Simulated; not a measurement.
The system is Al2O3.

```
CELL_PARAMETERS angstrom
2.39880 1.38495 4.46271
-2.39880 1.38495 4.46271
0.00000 -2.76990 4.46271
ATOMIC_POSITIONS crystal
Al 0.69320 0.69320 0.69320
Al 0.30680 0.30680 0.30680
Al 0.50000 0.50000 0.50000
Al 0.00000 0.00000 0.00000
O 0.10797 0.39604 0.72036
O 0.27964 0.89203 0.60396
O 0.60396 0.27964 0.89203
O 0.39604 0.72036 0.10797
O 0.72036 0.10797 0.39604
O 0.89203 0.60396 0.27964
```

Measurements of this composition are mostly on another form, of space group No. 167.

- Program: an electronic-structure code
- Task: relaxation of cell and atoms
- Functional: RPBE
- Potentials or basis: built-in PAW
- Cutoff: 420 eV (not typed: the program's choice for these potentials)
- k mesh: 7 × 7 × 7
- Occupations: fermi-dirac, width 0.05 eV
- Spin: no spin polarisation

At the start: volume 8.90 Å³/atom.

Where does the relaxation end?

It ends after 11 steps and the volume is 9.43 Å³/atom (+6.0 %); space group R-3 (No. 148, to 0.05 Å).

The path:
```
step  energy change (eV)  largest force (eV/Å)  volume (Å³)
   1              0.0000                0.3633        88.96
   2             -0.1232                0.2002        91.13
   3             -0.1727                0.0310        93.81
   4             -0.1723                0.0131        94.01
   5             -0.1723                0.0114        94.01
   6             -0.1724                0.0007        94.00
   7             -0.2041                0.0019        94.00
   8             -0.2034                0.0055        94.32
   9             -0.2047                0.0053        94.32
  10             -0.2046                0.0001        94.33
  11             -0.2048                0.0001        94.33
```

Final structure:
```
CELL_PARAMETERS angstrom
2.44138 1.40953 4.56881
-2.44138 1.40953 4.56881
0.00000 -2.81906 4.56881
ATOMIC_POSITIONS crystal
Al 0.69248 0.69248 0.69248
Al 0.30752 0.30752 0.30752
Al 0.50000 0.50000 0.50000
Al 0.00000 0.00000 0.00000
O 0.10715 0.39661 0.72006
O 0.27994 0.89285 0.60339
O 0.60339 0.27994 0.89285
O 0.39661 0.72006 0.10715
O 0.72006 0.10715 0.39661
O 0.89285 0.60339 0.27994
```

Caveat: the plane-wave basis is chosen anew once the cell has moved, so the energies of steps on either side of that aren't comparable; the pressure holds a Pulay correction of +0.7 GPa for the finite cutoff; the PAW data sets come from PBE, with cores solved anew for the run's functional, which leaves a small shift of forces and pressure.

Timing: the RPBE cell relaxation behind this (10 atoms in its input) took 38 s of wall time on 4 threads of Arm Neoverse V1, with a peak memory of 0.51 GiB. Command: `dft run input.yaml --threads 4 --pin off --max-ram 11264MiB --backend cpu --events-out ev --progress --plain --runs-dir out`. The host was shared, so the time is rough. The program was a development build.
